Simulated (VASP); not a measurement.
# ZrH (P4_2/mmc) in VASP: notebook

The runs below take ZrH through single point, with PBE.

All numbers are computed with VASP 6.6.1; they aren't measurements. Logs are shortened: lines on timing, memory, paths and dates and some standing lists are left out, and cuts for length are marked.

## 1. Starting point

The structure is tetragonal, space group P4_2/mmc (No. 131). The conventional cell has a = 3.243 Å, b = 3.243 Å, c = 4.948 Å, α = 90.00°, β = 90.00°, γ = 90.00°. Zr (site symmetry mmm) is surrounded by 4 H at 2.04 Å. Around H (site symmetry -4m2) lie 4 Zr at 2.04 Å.

## 2. Single point, PBE

Contents of INCAR:

```
PREC = Accurate ; ENCUT = 500
EDIFF = 1E-6 ; ISMEAR = 0
SIGMA = 0.02 ; LREAL = False
LASPH = True ; NELM = 80
ALGO = Normal ; ISIF = 2
LWAVE = False ; LCHARG = False
GGA = PE ; NBANDS = 21
```

Contents of KPOINTS:

```
Automatic mesh
0
Gamma
  4 4 3
```

Contents of POSCAR:

```
ZrH
1.0
    3.2427916985      0.0000000000      0.0000000000
    0.0000000000      3.2427916985      0.0000000000
    0.0000000000      0.0000000000      4.9480000000
Zr H
2 2
Direct
    0.5000000000      0.0000000000      0.5000000000
    0.0000000000      0.5000000000      0.0000000000
    0.0000000000      0.0000000000      0.2500000000
    0.0000000000      0.0000000000      0.7500000000
```

Potentials or basis: VASP PAW PBE potentials, release 64 (Zr_sv_GW, H_GW).

On the command line:

```
$ cat potpaw_PBE.64/Zr_sv_GW/POTCAR potpaw_PBE.64/H_GW/POTCAR > POTCAR
$ mpirun -np 1 vasp_std > vasp.out
```

OUTCAR:

```text
PREC = Accurate
   ENCUT = 500
   EDIFF = 1E-6
   ISMEAR = 0
   LREAL = False
   LASPH = True
   NELM = 80
   ISIF = 2
   GGA = PE

 ion  position               nearest neighbor table
   1  0.500  0.000  0.500-
   2  0.000  0.500  0.000-
   3  0.000  0.000  0.250-
   4  0.000  0.000  0.750-

  LATTYP: Found a simple tetragonal cell.
 ALAT       =     3.2427916985
 C/A-ratio  =     1.5258457712

  Lattice vectors:

 A1 = (   3.2427916985,   0.0000000000,   0.0000000000)
 A2 = (   0.0000000000,   3.2427916985,   0.0000000000)
 A3 = (   0.0000000000,   0.0000000000,   4.9480000000)

Analysis of symmetry for initial positions (statically):
=====================================================================
 Subroutine PRICEL returns:
 Original cell was already a primitive cell.

 Routine SETGRP: Setting up the symmetry group for a
 simple tetragonal supercell.

 Subroutine GETGRP returns: Found 16 space group operations
 (whereof  8 operations were pure point group operations)
 out of a pool of 16 trial point group operations.

The static configuration has the point symmetry D_2h.
 The point group associated with its full space group is D_4h.

Analysis of symmetry for dynamics (positions and initial velocities):
=====================================================================
 Subroutine PRICEL returns:
 Original cell was already a primitive cell.

 Routine SETGRP: Setting up the symmetry group for a
 simple tetragonal supercell.

 Subroutine GETGRP returns: Found 16 space group operations
 (whereof  8 operations were pure point group operations)
 out of a pool of 16 trial point group operations.

The dynamic configuration has the point symmetry D_2h.
 The point group associated with its full space group is D_4h.

 Subroutine INISYM returns: Found 16 space group operations
 (whereof  8 operations are pure point group operations),
 and found     1 'primitive' translations

----------------------------------------------------------------------------------------

                                     Primitive cell

  volume of cell :      52.0317

  direct lattice vectors                    reciprocal lattice vectors
     3.242791699  0.000000000  0.000000000     0.308376267  0.000000000  0.000000000
     0.000000000  3.242791699  0.000000000     0.000000000  0.308376267  0.000000000
     0.000000000  0.000000000  4.948000000     0.000000000  0.000000000  0.202101859

  length of vectors
     3.242791699  3.242791699  4.948000000     0.308376267  0.308376267  0.202101859

  position of ions in fractional coordinates (direct lattice)
     0.500000000  0.000000000  0.500000000
     0.000000000  0.500000000  0.000000000
     0.000000000  0.000000000  0.250000000
     0.000000000  0.000000000  0.750000000

  ion indices of the primitive-cell ions
   primitive index   ion index
                 1           1
                 2           2
                 3           3
                 4           4

----------------------------------------------------------------------------------------

 KPOINTS: Automatic mesh

Automatic generation of k-mesh.
 Grid dimensions read from file:
 generate k-points for:    4    4    3

 Generating k-lattice:

  Cartesian coordinates                     Fractional coordinates (reciprocal lattice)
     0.077094067  0.000000000  0.000000000     0.250000000  0.000000000  0.000000000
     0.000000000  0.077094067  0.000000000     0.000000000  0.250000000  0.000000000
     0.000000000  0.000000000  0.067367286     0.000000000  0.000000000  0.333333333

  Length of vectors
     0.077094067  0.077094067  0.067367286

  Shift w.r.t. Gamma in fractional coordinates (k-lattice)
     0.000000000  0.000000000  0.000000000

 Subroutine IBZKPT returns following result:
 ===========================================

 Found     12 irreducible k-points:

 Following reciprocal coordinates:
            Coordinates               Weight
  0.000000  0.000000  0.000000      1.000000
  0.250000  0.000000  0.000000      4.000000
  0.500000  0.000000  0.000000      2.000000
  0.250000  0.250000  0.000000      4.000000
  0.500000  0.250000  0.000000      4.000000
  0.500000  0.500000  0.000000      1.000000
  0.000000  0.000000  0.333333      2.000000
  0.250000  0.000000  0.333333      8.000000
  0.500000  0.000000  0.333333      4.000000
  0.250000  0.250000  0.333333      8.000000
  0.500000  0.250000  0.333333      8.000000
  0.500000  0.500000  0.333333      2.000000
   k-points           NKPTS =     12   k-points in BZ     NKDIM =     12   number of bands    NBANDS=     21
   number of dos      NEDOS =    301   number of ions     NIONS =      4
   total plane-waves  NPLWV =  20736
   dimension x,y,z NGX =    24 NGY =   24 NGZ =   36
   dimension x,y,z NGXF=    48 NGYF=   48 NGZF=   72
   ions per type =               2   2
   NGX,Y,Z   is equivalent  to a cutoff of  12.30, 12.30, 12.10 a.u.
   NGXF,Y,Z  is equivalent  to a cutoff of  24.61, 24.61, 24.19 a.u.
 SYSTEM =  unknown system
   PREC   = accura    normal or accurate (medium, high low for compatibility)
   ISTART =      0    job   : 0-new  1-cont  2-samecut
   ICHARG =      2    charge: 1-file 2-atom 10-const
   ISPIN  =      1    spin polarized calculation?
   LNONCOLLINEAR =      F non collinear calculations
   LSORBIT =      F    spin-orbit coupling
   LASPH  =      T    aspherical Exc in radial PAW
   ENCUT  =  500.0 eV  36.75 Ry    6.06 a.u.   5.91  5.91  9.02*2*pi/ulx,y,z
   NELM   =     80;   NELMIN=  2; NELMDL= -5     # of ELM steps
   EDIFF  = 0.1E-05   stopping-criterion for ELM
   LREAL  =      F    real-space projection
   EDIFFG = 0.1E-04   stopping-criterion for IOM
   NSW    =      0    number of steps for IOM
   IBRION =     -1    ionic relax: 0-MD 1-quasi-New 2-CG
   NFREE  =      0    steps in history (QN), initial steepest desc. (CG)
   ISIF   =      2    stress and relaxation
   ISYM   =      2    0-nonsym 1-usesym 2-fastsym
   POTIM  = 0.5000    time-step for ionic-motion
   TEBEG  =    0.0;   TEEND  =   0.0 temperature during run
   PSTRESS=    0.0 pullay stress
   NELECT =      26.0000    total number of electrons
   NUPDOWN=      -1.0000    fix difference up-down
   EMIN   =  10.00;   EMAX   =-10.00  energy-range for DOS
   EFERMI =   0.00;   METHOD = LEGACY
   ISMEAR =     0;   SIGMA  =   0.02  broadening in eV -4-tet -1-fermi 0-gaus
   EFERMI_NEDOS =   21; number of points for ismear=-14 and -15
   IALGO  =     38    algorithm
   IMIX   =      4    mixing-type and parameters
     AMIX     =   0.40;   BMIX     =  1.00
     AMIX_MAG =   1.60;   BMIX_MAG =  1.00
  volume/ion in A,a.u.               =      13.01        87.78
  Fermi-wavevector in a.u.,A,eV,Ry     =   1.299102  2.454947 22.962100  1.687667
  Thomas-Fermi vector in A             =   2.430388
   LORBIT       =      0    0 simple, 1 ext, 2 COOP (PROOUT), +10 PAW based schemes
   GGA     = PE    functional components
   LHFCALC =     F    Hartree Fock is set to
   AEXX    =    0.0000 exact exchange contribution
   IVDW    =     0    specifies the selected vdW correction
   LEPSILON=     F    determine dielectric tensor
   LRPA    =     F    only Hartree local field effects (RPA)
 non-spin polarized calculation
 Gauss-broadening in eV      SIGMA  =   0.02
  energy-cutoff  :      500.00
  volume of cell :       52.03
 maximum number of plane-waves:      1340
 NGX is ok and might be reduce to    24
   NGX = 11   NGY = 11   NGZ = 19

 number of electron      26.0000000 magnetization

 Free energy of the ion-electron system (eV)
  ---------------------------------------------------
  ext. energy  EPLUGINS =         0.00000000
  ---------------------------------------------------
  free energy    TOTEN  =       -29.05631954 eV

  energy without entropy =      -29.05519024  energy(sigma->0) =      -29.05575489

 E-fermi :   8.2092     XC(G=0): -11.0346

 val. band max:        8.2090854422   @ k =   0.0000   0.0000   0.0000
 cond. band min:       8.3075852036   @ k =   0.2500   0.2500   0.3333
 fundamental gap:      0.0984997615
 Fermi energy:         8.2091719201

 k-point     1 :       0.0000    0.0000    0.0000
  band No.  band energies     occupation
      1     -40.7706      2.00000
      2     -40.6644      2.00000
      3     -19.1430      2.00000
      4     -18.6560      2.00000
      5     -18.6560      2.00000
      6     -18.4481      2.00000
[... 13 lines left out ...]
     20      12.8735      0.00000
     21      14.3039      0.00000

 k-point     2 :       0.2500    0.0000    0.0000
  band No.  band energies     occupation
      1     -40.7342      2.00000
      2     -40.6589      2.00000
      3     -19.0130      2.00000
      4     -18.9062      2.00000
      5     -18.6835      2.00000
      6     -18.6135      2.00000
[... 13 lines left out ...]
     20      13.7371      0.00000
     21      14.1621      0.00000

 k-point     3 :       0.5000    0.0000    0.0000
  band No.  band energies     occupation
      1     -40.6780      2.00000
      2     -40.6720      2.00000
      3     -19.1507      2.00000
      4     -18.9278      2.00000
      5     -18.7544      2.00000
      6     -18.7157      2.00000
[... 13 lines left out ...]
     20      13.6866      0.00000
     21      15.6397      0.00000
[... 169 lines left out ...]
 k-point    11 :       0.5000    0.2500    0.3333
  band No.  band energies     occupation
      1     -40.6558      2.00000
      2     -40.6528      2.00000
      3     -19.2017      2.00000
      4     -18.9827      2.00000
      5     -18.8226      2.00000
      6     -18.6610      2.00000
[... 13 lines left out ...]
     20      13.7734      0.00000
     21      15.5018      0.00000

 k-point    12 :       0.5000    0.5000    0.3333
  band No.  band energies     occupation
      1     -40.6337      2.00000
      2     -40.6337      2.00000
      3     -19.2010      2.00000
      4     -18.9802      2.00000
      5     -18.9445      2.00000
      6     -18.7878      2.00000
[... 13 lines left out ...]
     20      14.8083      0.00000
     21      14.9282      0.00000

------------------------ aborting loop because EDIFF is reached ----------------------------------------

  FORCE on cell =-STRESS in cart. coord.  units (eV):
  Direction    XX          YY          ZZ          XY          YZ          ZX
  --------------------------------------------------------------------------------------
  -------------------------------------------------------------------------------------
  Total       -0.3128860     -0.3128860      0.5171036     -0.0000000      0.0000000      0.0000000
  in kB       -9.6344956     -9.6344956     15.9228336     -0.0000000      0.0000000      0.0000000
  external PRESSURE =      -1.1153859 kB  Pullay stress =       0.0000000 kB

 VOLUME and BASIS-vectors are now :
 -----------------------------------------------------------------------------
  energy-cutoff  :      500.00
  volume of cell :       52.03
      direct lattice vectors                 reciprocal lattice vectors
     3.242791699  0.000000000  0.000000000     0.308376267  0.000000000  0.000000000
     0.000000000  3.242791699  0.000000000     0.000000000  0.308376267  0.000000000
     0.000000000  0.000000000  4.948000000     0.000000000  0.000000000  0.202101859

 POSITION                                       TOTAL-FORCE (eV/Angst)
 -----------------------------------------------------------------------------------
      1.62140      0.00000      2.47400        -0.000000     -0.000000      0.000000
      0.00000      1.62140      0.00000        -0.000000     -0.000000      0.000000
      0.00000      0.00000      1.23700        -0.000000      0.000000     -0.000000
      0.00000      0.00000      3.71100         0.000000      0.000000      0.000000
 -----------------------------------------------------------------------------------
    total drift:                                0.000000      0.000000     -0.000000

  FREE ENERGIE OF THE ION-ELECTRON SYSTEM (eV)
  ---------------------------------------------------
  free  energy   TOTEN  =       -29.0563195417 eV

  energy  without entropy=      -29.0551902380  energy(sigma->0) =      -29.05575489
```

Run time: 13 s. Hardware: 1 thread of Intel Xeon Platinum 8488C (Sapphire Rapids), shared host; peak memory 0.16 GiB.

Results:

| Quantity | Value |
| --- | --- |
| Free energy | -29.0563 eV |
| Pressure | -0.1 GPa |
| Band gap on the k mesh | none (metal or under the smearing width) |

Levels at points of the mesh, in eV from the Fermi level:
```tsv
k point	band 10	band 11	band 12	band 13	band 14	band 15	band 16	band 17
(0.00, 0.00, 0.00)	-3.62	-3.06	-2.95	0.00	0.63	0.63	2.24	3.29
(0.50, 0.00, 0.00)	-5.52	-2.01	-0.80	-0.64	-0.30	1.62	1.86	2.22
(0.50, 0.50, 0.00)	-4.06	-2.96	-2.96	-1.93	2.77	3.95	4.28	4.28
```

Caveat: the k mesh is coarse (spacing up to 0.48 Å⁻¹), so the values aren't converged.

(Part 1 of 2 ends here.)
